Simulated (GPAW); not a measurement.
Write an ASE script for GPAW 26.7.0 that does the following.

```yaml
Task: relaxation of cell and atoms
Functional: PBEsol
Dispersion: D4
Potentials_or_basis: PAW data sets generated in the run's folder for this functional
Cutoff: 600 eV
Basis: pw
k_mesh: 11 × 11 × 11
Occupations: fermi-dirac, width 0.05 eV
Spin: no spin polarisation
Maxiter: 150
Optimizer: BFGS
Fmax: 0.02 eV/Å
Max_steps: 60
Convergence: density=1e-05 forces=0.0001
```

Crystal: Ag.

```
CELL_PARAMETERS angstrom
0.00000 2.04275 2.04275
2.04275 0.00000 2.04275
2.04275 2.04275 0.00000
ATOMIC_POSITIONS crystal
Ag 0.00000 0.00000 0.00000
```

These files were run (other wordings do the same):

run.py

```python
from ase import Atoms
from ase.calculators.mixing import SumCalculator
from ase.filters import FrechetCellFilter
from ase.io import write
from ase.optimize import BFGS
from dftd4.ase import DFTD4
from gpaw import GPAW, PW, setup_paths

setup_paths.insert(0, '.')

atoms = Atoms(['Ag'],
              cell=[[0.0, 2.04275, 2.04275],
                    [2.04275, 0.0, 2.04275],
                    [2.04275, 2.04275, 0.0]],
              scaled_positions=[[0.0, 0.0, 0.0]],
              pbc=True)

calc = GPAW(mode=PW(600),
            xc='PBEsol',
            kpts={'size': (11, 11, 11), 'gamma': True},
            occupations={'name': 'fermi-dirac', 'width': 0.05},
            nbands=18,
            convergence={'density': 1e-05, 'forces': 0.0001},
            maxiter=150,
            txt='gpaw.txt')
atoms.calc = SumCalculator([calc, DFTD4(method='pbesol')])
opt = BFGS(FrechetCellFilter(atoms), trajectory='relax.traj', logfile='-')
done = opt.run(fmax=0.02, steps=60)
calc.write('gs.gpw')
write('result.traj', atoms)
print('Converged:', done)
print('Cell:', atoms.cell.cellpar().round(4))
print('Volume:', round(atoms.get_volume(), 4))
print(atoms.get_scaled_positions().round(5))
```

Potentials or basis: PAW data sets generated in the run's folder for this functional, pw.

Run with:

```console
$ gpaw-setup -f PBEsol Ag
$ OMP_NUM_THREADS=1 python run.py
```

It gave:

```
Relaxed volume                         : 16.21 Å³/atom
Relaxed cell                           : a = 2.841 Å, b = 2.841 Å, c = 2.841 Å, α = 60.00°, β = 60.00°, γ = 60.00°
Space group after relaxing (to 0.05 Å) : Fm-3m (No. 225)
Energy gained by relaxing              : 16.2 meV/atom
Ionic steps                            : 4
Pressure after relaxing                : 0.0 GPa
Band gap on the k mesh                 : none (metal or under the smearing width)
Dispersion energy per atom             : -0.347 eV
```

Caveat: the real-space grid changes only in steps as the cell moves; pairwise dispersion overbinds metals, which lowers pressure and volume.

Wall time 43 s on 1 thread of Intel(R) Xeon(R) Platinum 8488C (Sapphire Rapids), on a shared host, peak memory 0.19 GiB.
